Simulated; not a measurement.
SrGaSnH, DFT, LDA, all-electron LAPW, scalar-relativistic, run on 1 thread of Intel(R) Xeon(R) 6975P-C (Granite Rapids) on a shared host.

The cell comes from COD entry 4124022, which wasn't checked; take it as a given geometry.

Command: `dft run input.yaml --threads 1 --pin off --max-ram 4096MiB --backend cpu --events-out ev --progress --plain --runs-dir out`

```yaml
crystal:
  lattice:
    - [4.4829020427, 0.0, 0.0]
    - [-2.2414510213, 3.8823070516, 0.0]
    - [0.0, 0.0, 5.1912]
  atoms:
    - { symbol: Sr, position: [0.0, 0.0, 0.0] }
    - { symbol: Ga, position: [0.6666666667, 0.3333333333, 0.6006] }
    - { symbol: Sn, position: [0.3333333333, 0.6666666667, 0.4521] }
    - { symbol: H, position: [0.6666666667, 0.3333333333, 0.9366] }
kpoints:
  mp_grid: { grid: [7, 7, 5] }
  band_path:
    path:
      - [0.0, 0.0, 0.0]
      - [0.5, 0.0, 0.0]
      - [0.3333333333, 0.3333333333, 0.0]
      - [0.0, 0.0, 0.0]
      - [0.0, 0.0, 0.5]
      - [0.5, 0.0, 0.5]
      - [0.3333333333, 0.3333333333, 0.5]
      - [0.0, 0.0, 0.5]
      - [0.5, 0.0, 0.5]
    npoints: 14
scf:
  occupations: { method: fermi_dirac, width: 0.03 }
hamiltonian:
  xc: lda
  pseudopotentials: { kind: all_electron, lapw: { basis_error: 0.001 } }
output:
  forces: true
  stress: true
  eigenvalues: true
  populations: true
  dos: { projected: true, de: 0.2, e_range: [-14, 8] }
```

(1) How large is the problem that the program sets up?

(2) Estimate the wall time and the peak memory.

(3) And the same cell and mesh by frozen-core PAW, asked for forces, stress, eigenvalues, efg, populations, bader, dos, write_density, write_potential, elf and the same band path, on the same hardware?

(4) And the same cell and mesh by crystal-made all-electron datasets, asked for forces, stress, eigenvalues, efg and the same band path, on the same hardware?

Answers

(1) 32 irreducible k-points, 1361 plane waves at Γ, 50 bands.

(2) 62 s of wall time for 9 SCF iterations, with a peak of 0.56 GiB. Times on shared machines scatter by tens of per cent.

(3) 33 s, peak memory 0.51 GiB.

(4) 30 s, peak memory 0.91 GiB.
